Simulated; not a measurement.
# BeO: ground state by PAW on the default files

What does PAW on the default files give for the pressure and electronic structure of BeO?

Program: an electronic-structure code. Level of theory: DFT r²SCAN, scalar-relativistic. These are calculated values, not measurements.

**What was measured.**

From “Electronic structure of alkaline earth and post-transition metal oxides”, 2009, arxiv:0908.1581, for a bulk crystal of BeO: band gap 10.6 eV.

The runs below are set against these values where they give the same quantity.

### 1 Starting point

Symmetry: P6_3mc, No. 186, hexagonal system. The conventional cell has a = 2.694 Å, b = 2.694 Å, c = 4.376 Å, α = 90.00°, β = 90.00°, γ = 120.00°. Be (site symmetry 3m) is surrounded by 4 O at 1.65 Å. O (site symmetry 3m) is surrounded by 4 Be at 1.65 Å.

As a file:

```xyz
4
Lattice="2.6943 0.0000 0.0000 -1.3471 2.3333 0.0000 0.0000 0.0000 4.3760" Properties=species:S:1:pos:R:3 pbc="T T T"
Be    0.0000    1.5555    0.0007
Be    1.3471    0.7778    2.1887
O     0.0000    1.5555    1.6512
O     1.3471    0.7778    3.8393
```

The cell is one relaxed in the Materials Project, used as it stands.

Atoms are numbered in the order of the input: Be1, Be2, O3, O4.

### 2 PAW on the default files

input.yaml

```yaml
crystal:
  lattice:
    - [2.6942767113, 0.0, 0.0]
    - [-1.3471383556, 2.3333120768, 0.0]
    - [0.0, 0.0, 4.37601889]
  atoms:
    - { symbol: Be, position: [0.3333333333, 0.6666666667, 0.00016017] }
    - { symbol: Be, position: [0.6666666667, 0.3333333333, 0.50016017] }
    - { symbol: O, position: [0.3333333333, 0.6666666667, 0.37733983] }
    - { symbol: O, position: [0.6666666667, 0.3333333333, 0.87733983] }
kpoints:
  mp_grid: { grid: [13, 13, 7] }
  band_path:
    path:
      - [0.0, 0.0, 0.0]
      - [0.5, 0.0, 0.0]
      - [0.3333333333, 0.3333333333, 0.0]
      - [0.0, 0.0, 0.0]
      - [0.0, 0.0, 0.5]
      - [0.5, 0.0, 0.5]
      - [0.3333333333, 0.3333333333, 0.5]
      - [0.0, 0.0, 0.5]
      - [0.5, 0.0, 0.5]
    npoints: 14
scf:
  occupations: { method: fermi_dirac, width: 0.03 }
hamiltonian:
  xc: r2scan
  pseudopotentials: { kind: paw }
output:
  forces: true
  stress: true
  eigenvalues: true
  efg: { contact_densities: true }
  populations: true
  bader: true
  dos: { projected: true, de: 0.2, e_range: [-14, 8] }
  write_density: true
  write_potential: true
  elf: true
  volumetric_format: npy
```

The run is started by

```console
$ dft run input.yaml --threads 1 --pin off --max-ram 4096MiB --backend cpu --events-out ev --progress --plain --runs-dir out
```

What it wrote:

```text
Engine: dft
Pseudopotentials: kind: paw
Pseudopotential: Be, paw, valence charge 2, recommended cutoff 500 eV (meta_gga)
Pseudopotential: O, paw, valence charge 6, recommended cutoff 500 eV (meta_gga)
Functional definition: r2SCAN
  parameter k0 = 0.174
  parameter k1 = 0.065
  parameter a1 = 4.9479
  exchange = r2scan_x(k0 = k0, k1 = k1, a1 = a1)
  correlation = r2scan_c
Crystal: 4 atoms, lattice volume = 27.510 Å³
Basis set: ecut = 500 eV, 699 PW (Γ), exchange–correlation on 80×80×128 points (64 copies of the dense FFT grid, shifted against one another)
Bands: 12, of which v1, the nominal top of the filled ones, is band 8 counted from 1 (7 counted from 0)
Symmetry: 12 space group operations
Space group: P63mc (ITA 186), of the structure as read, at distance tolerance 3.0e-5 Å
k-points: 84 of 1183 (time reversal used)
Non-local potential: Be, projectors of the file, l = 0: 2, l = 1: 2, l = 2: 1
Non-local potential: O, projectors of the file, l = 0: 2, l = 1: 2, l = 2: 1
PAW form: soft (Blöchl's): semilocal exchange-correlation on the pseudo side does not see the compensation charge
PAW frozen core: Be, regenerated for the run's functional (the file was generated under x = pbe(κ = 0.804, μ = 0.2195149727645171), c = pbe(β = 0.06672455060314922))
PAW frozen core: O, regenerated for the run's functional (the file was generated under x = pbe(κ = 0.804, μ = 0.2195149727645171), c = pbe(β = 0.06672455060314922))
PAW one-centre angular grid: Be, 302 points (default); XC on 255 of its mesh's 2635 points in the sphere
PAW one-centre angular grid: O, 302 points (default); XC on 160 Gauss nodes
Initial density: superposition of atomic densities (neutral atoms: chi_scale 0, normalization atom), corrected by the library's trained network
Initial wavefunctions: pseudopotential atomic-orbital guess
Functional: x = r2scan, c = r2scan; τ floored in thin density (d = 2e-4 eV/Å³)
SCF iter   1: F=—  HF=-1330.279415 eV  |F-HF|=—  |Δ(HF+E_count)|=         —  Δρ=8.83e-3  dr2=1.94e-2  dr2_τ=2.62e-1  ethr=1.77e-3  ⟨swp⟩=6.1  Hψ=6454  notcnv=0
preconditioner: auto → none  [insulator: Δε(μ)=8.428 eV  Ē_g=19.914 eV  σ=0.030 eV  W_gap=1.00  n_scr=2 (ndim 8)  ℏωp=28.3 eV  f_vac=0.000  D(μ)=0.00/eV (n_scr^D=0)  ε∞_Penn≈3.0]
SCF iter   2: F=—  HF=-1330.550698 eV  |F-HF|=—  |Δ(HF+E_count)|=   2.71e-1  Δρ=5.25e-3  dr2=3.06e-3  dr2_τ=5.57e-4  ethr=1.21e-4  ⟨swp⟩=3.0  Hψ=3017  notcnv=0
SCF iter   3: F=—  HF=-1330.551196 eV  |F-HF|=—  |Δ(HF+E_count)|=   4.98e-4  Δρ=1.35e-3  dr2=2.15e-4  dr2_τ=3.94e-5  ethr=1.91e-5  ⟨swp⟩=2.0  Hψ=1344  notcnv=0
SCF iter   4: F=—  HF=-1330.551194 eV  |F-HF|=—  |Δ(HF+E_count)|=   1.86e-6  Δρ=1.36e-4  dr2=3.57e-6  dr2_τ=4.00e-7  ethr=1.34e-6  ⟨swp⟩=2.0  Hψ=1509  notcnv=0
SCF iter   5: F=—  HF=-1330.551194 eV  |F-HF|=—  |Δ(HF+E_count)|=   9.45e-7  Δρ=7.26e-5  dr2=1.36e-6  dr2_τ=7.17e-8  ethr=2.23e-8  ⟨swp⟩=2.0  Hψ=1649  notcnv=0
SCF iter   6: F=—  HF=-1330.551193 eV  |F-HF|=—  |Δ(HF+E_count)|=   1.39e-7  Δρ=3.24e-5  dr2=2.67e-7  dr2_τ=6.46e-9  ethr=8.50e-9  ⟨swp⟩=2.0  Hψ=1477  notcnv=0
SCF iter   7: F=-1330.551193 eV  HF=-1330.551193 eV  |F-HF|=4.60e-9  |Δ(HF+E_count)|=   4.95e-8  Δρ=5.46e-6  dr2=7.53e-9  dr2_τ=1.69e-10  ethr=6.25e-10  ⟨swp⟩=7.4  Hψ=5271  notcnv=0
SCF 1 converged in 7 iterations: F = -1330.551193 eV  dr2 = 7.53e-9
NSCF: frozen V_eff on 113 k-points
SCF converged after 7 iterations
Free energy (F): -1330.551193 eV
Harris-Foulkes:  -1330.551193 eV  (|F-HF|=4.60e-9)
Internal energy: -1330.551193 eV  (E = F + TS)
E sigma→0 (E₀):  -1330.551193 eV
Fermi energy:    9.832533 eV
--- Per-component energies (eV) ---
  E_band       = -16.469105
  E_kinetic    = 402.204055
  E_local      = -678.991368  (includes V_loc(G=0)·N_el)
  E_nonlocal   = 103.842562
  E_hartree    = 239.551820
  E_xc         = -187.070169
  E_vxc        = -259.525274  (∫ρ·V_xc dr)
  E_paw        = -443.582505  (= ΣΔE_a)
  E_vpaw       = -78.882077  (= ΣTr[D̂ρ^β])
  E_aug_tail   = 0.002124  (compensation charges beyond the density's cutoff)
  E_vtau       = 15.779704  (kinetic-family band-sum trace: ∫τ·v_τ [+ j·A + Jᵃ·Aᵃ] dr)
  E_ewald      = -766.419775
  E_core_change = -0.087936  (= ΣΔE_core)
  E_smearing   = -0.000000  (= −TS)
  E_closure    = 0.000000  (closes the sum)
  Σ components = -1330.551193   (vs F -1330.551193, Δ=0.00e0)
--- Forces (eV/Å), atoms counted from 1 ---
  atom   1  Be    -0.00000000     0.00000000    -0.02353084
  atom   2  Be     0.00000000     0.00000000    -0.02353084
  atom   3  O      0.00000000     0.00000000     0.02367092
  atom   4  O     -0.00000000    -0.00000000     0.02367092
  max |Σ_I F_I| component: 2.80e-4 eV/Å
--- Stress (GPa, compression-positive) ---
       -0.999107       0.000000       0.000000
        0.000000      -0.999107       0.000000
        0.000000       0.000000      -0.838680
  P = ⅓ Tr σ = -0.9456 GPa (-9.456 kbar)
--- Band table (eV; the first three rows and the last of 84) ---
  k-point 0: bands = ["-14.1482", "-12.3492", "-0.7745", "4.5415", "4.5415", "5.5284", "5.5284", "5.5547", "14.0689", "18.2820", "21.1409", "21.1409"]
  k-point 1: bands = ["-14.0775", "-12.4650", "-0.4906", "4.5877", "4.5877", "5.1570", "5.4768", "5.4768", "14.3536", "18.1019", "21.1860", "21.1860"]
  k-point 2: bands = ["-13.8720", "-12.7685", "0.3033", "4.1357", "4.7186", "4.7186", "5.3337", "5.3337", "15.0664", "17.5960", "21.3455", "21.3455"]
  k-point 83: bands = ["-12.0266", "-11.9853", "0.6732", "0.9114", "1.3434", "1.6088", "4.1494", "4.2602", "17.5443", "18.1569", "19.1545", "19.2380"]
--- Löwdin populations: 4 sites ---
  site symbol       q [e]
     0     Be      0.4297
     1     Be      0.4297
     2      O      7.3663
     3      O      7.3663
  spilling = 0.025498 (of n_electrons = 16.000000)
--- Bader charges: 4 sites ---
  site symbol  charge [e]  shift [e]
     0     Be      1.7556     0.0004
     1     Be      1.7556     0.0004
     2      O     -1.7556     0.0004
     3      O     -1.7556     0.0004
  estimated error of the sums over rays = 3.9e-4 e
```

Wall time 37 s (1 thread of Arm Neoverse V1, shared host); peak memory 0.38 GiB.

Read from it: pressure -0.95 GPa; gap 8.51 eV, direct at Γ; largest force 0.024 eV/Å.

At the corners of the path (eV, zero at the valence-band top):

```csv
point,band 5,band 6,band 7,band 8,band 9,band 10,band 11
Γ,-1.01,-0.03,-0.03,0.00,8.51,12.73,15.59
M,-3.44,-2.69,-1.97,-0.93,10.72,11.21,14.52
K,-3.70,-2.94,-2.45,-2.45,10.00,13.91,15.74
Γ,-1.01,-0.03,-0.03,0.00,8.51,12.73,15.59
A,-0.53,-0.53,-0.53,-0.53,10.86,10.86,15.87
L,-1.88,-1.88,-1.76,-1.76,9.99,9.99,15.82
H,-4.47,-4.47,-1.29,-1.29,12.62,12.62,13.24
A,-0.53,-0.53,-0.53,-0.53,10.86,10.86,15.87
L,-1.88,-1.88,-1.76,-1.76,9.99,9.99,15.82
```

States per cell, counted by energy window (eV from the valence-band top, on a grid of 0.20 eV):

```csv
from,to,total,O 2p,Be 2s
-10,-9,0.00,0.00,0.00
-9,-8,0.00,0.00,0.00
-8,-7,0.00,0.00,0.00
-7,-6,0.02,0.02,0.00
-6,-5,1.50,1.33,0.10
-5,-4,1.75,1.53,0.13
-4,-3,1.46,1.31,0.07
-3,-2,2.38,2.22,0.05
-2,-1,3.50,3.34,0.02
-1,0,1.39,1.36,0.00
0,1,0.00,0.00,0.00
1,2,0.00,0.00,0.00
2,3,0.00,0.00,0.00
3,4,0.00,0.00,0.00
4,5,0.00,0.00,0.00
5,6,0.00,0.00,0.00
6,7,0.00,0.00,0.00
7,8,0.00,0.00,0.00
8,9,0.02,0.00,0.01
9,10,0.18,0.01,0.09
```

```csv
atom,Bader charge (e),basin volume (Å³)
Be1,+1.76,1.36
O3,-1.76,12.40
```

Density in the ac plane at y = 0.333 (fractional), which holds Be and O.

Ten even steps from ' ' (0.06 e/Å³) to '@' (7.11 e/Å³):
```
            ..--++####++::..
            ::==%%@@@@##--..
            ::==%%@@@@##--..
            ..--++##**==::..
              ..::----::..  
                ........    
                            
                            
                            
                            
                            
    ....                    
    ....                    
                            
                            
                            
                            
                            
                ......      
              ..::----::..  
```
Columns run along a and rows up along c, over one cell in 14 and 20 even steps from the bottom left corner. Atoms in the plane (fractional): Be at (0.67, 0.50), O at (0.67, 0.88).

ELF in the same plane.

Ten even steps from ' ' (0.00) to '@' (0.86):
```
%%==....++%%@@@@%%####%%@@@@
%%==....++@@@@@@**--==##@@@@
##--....++%%@@@@**====##@@@@
**::  ..==##@@@@%%####%%@@%%
==..    ::++%%@@@@@@@@@@@@##
::      ..--**%%@@@@@@@@##++
..        ..--++##%%%%**==::
....::::........::::::......
--==++++==--..            ::
**########**==..        ..==
%%%%%%%%%%##++::        --**
%%%%%%%%%%##**--      ..==##
##%%%%%%####++--..    ..--**
**########**==::..    ..::==
==******++==::..        ..::
::--====--::..            ..
....::::....  ..........    
..      ....::==++++++==--::
--..    ::==**##%%%%%%%%##**
**--  ..==##@@@@@@@@@@@@@@%%
```
Columns run along a and rows up along c, over one cell in 14 and 20 even steps from the bottom left corner. Atoms in the plane (fractional): Be at (0.67, 0.50), O at (0.67, 0.88).

Both are smooth fields of the valence electrons: close to the nuclei they are not physical.

Maxima of ELF outside the ion cores: 0.87 on the O–Be line, 0.7 Å from O.

### 3 What came out

| quantity | value |
| --- | --- |
| pressure | PAW -0.95 GPa |
| gap (PAW) | 8.51 eV, direct at Γ |
| largest force | PAW 0.024 eV/Å |
| Bader charges (PAW) | Be1 +1.76, O3 -1.76 e |
| highest ELF (PAW) | 0.87, 0.70 Å from O |

What this shows: The pressure of -0.9 GPa pushes the cell to shrink, with the atoms held in place. A gap opens: 8.51 eV, direct at Γ. It is the Kohn-Sham gap of a semilocal functional. A measured gap of BeO is 10.6 eV (quoted in “Electronic structure of alkaline earth and post-transition metal oxides”, 2009, arxiv:0908.1581); the calculated 8.51 eV misses it by -19.7 %. Semilocal functionals fall short of gaps. The calculation has no temperature and no excitons. O 2p states make 100 % of the projected weight in the top eV of the valence band. The projection holds only the atomic shells that the datasets carry (Be 2s, O 2s, O 2p in this range).
